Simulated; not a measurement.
**Comparing deformations in NaMgF₃**

Method: DFT PBE, scalar-relativistic, plane waves, PAW. Settings: plane waves to 420 eV, k-mesh 6×6×6 (Γ-centred), Gaussian smearing 0.05 eV. No spin polarisation. Energies are free energies at this smearing, counted from the undisturbed cell; pressure is positive in compression.

The undisturbed cell (as given, not relaxed at this level; it stands at 0.2 GPa, and it needn't be the usual structure):

```yaml
crystal:
  lattice:
    - [3.95084, 0.00000, 0.00000]
    - [0.00000, 3.95084, 0.00000]
    - [0.00000, 0.00000, 3.95084]
  atoms:
    - { symbol: Na, position: [0.00000, 0.00000, 0.00000] }
    - { symbol: Mg, position: [0.50000, 0.50000, 0.50000] }
    - { symbol: F, position: [0.50000, 0.50000, 0.00000] }
    - { symbol: F, position: [0.50000, 0.00000, 0.50000] }
    - { symbol: F, position: [0.00000, 0.50000, 0.50000] }
```

The cell is strained by ε times a Voigt pattern (xx, yy, zz, yz, xz, xy; engineering shear) with fractional coordinates fixed. τ = (1/V0) dE/dε comes from the stress tensor. Of each scan, only the three points used here are listed.

| pattern | ε | τ (GPa) |
| --- | --- | --- |
| (0, 0, 1, 0, 0, 0) | -0.0050 | -0.95 |
| (0, 0, 1, 0, 0, 0) | 0.0000 | -0.23 |
| (0, 0, 1, 0, 0, 0) | 0.0050 | 0.46 |
| (1, 1, 0, 0, 0, 0) | -0.0150 | -6.14 |
| (1, 1, 0, 0, 0, 0) | 0.0000 | -0.45 |
| (1, 1, 0, 0, 0, 0) | 0.0150 | 4.43 |

Task: Which constants do the scans give, and which deformation costs least for the same size of strain tensor?

Result: The slope dτ/dε at zero (parabola through three points) is pᵀCp: (0, 0, 1, 0, 0, 0) gives C11 = 141 GPa; (1, 1, 0, 0, 0, 0) gives 2(C11 + C12) = 352 GPa. The size of the strain tensor, ε:ε, is ε² times 1.0, 2.0. Per unit of it the stiffnesses are 141, 176 GPa, so (0, 0, 1, 0, 0, 0) is the softest of these: at ε:ε = (1 %)² the quadratic term costs 0.54 meV/atom against 0.68 for the stiffest. These are clamped-ion values.

Task: What else follows for this cubic crystal?

Result: From the unrounded slopes C11 = 141.3 and C12 = 34.9 GPa, so B = (C11 + 2 C12)/3 = 70 GPa and the Poisson ratio for a pull along a cube edge is C12/(C11 + C12) = 0.20.

Symmetry holds off the tilts and polar distortions that many cubic perovskites undergo.

Timing: 32 of the runs behind this (PBE single point; inputs of 5 atoms) needed 1.4 to 2.9 s of wall time each (median 2.7 s), on one thread (processor not recorded). The program was a development build.
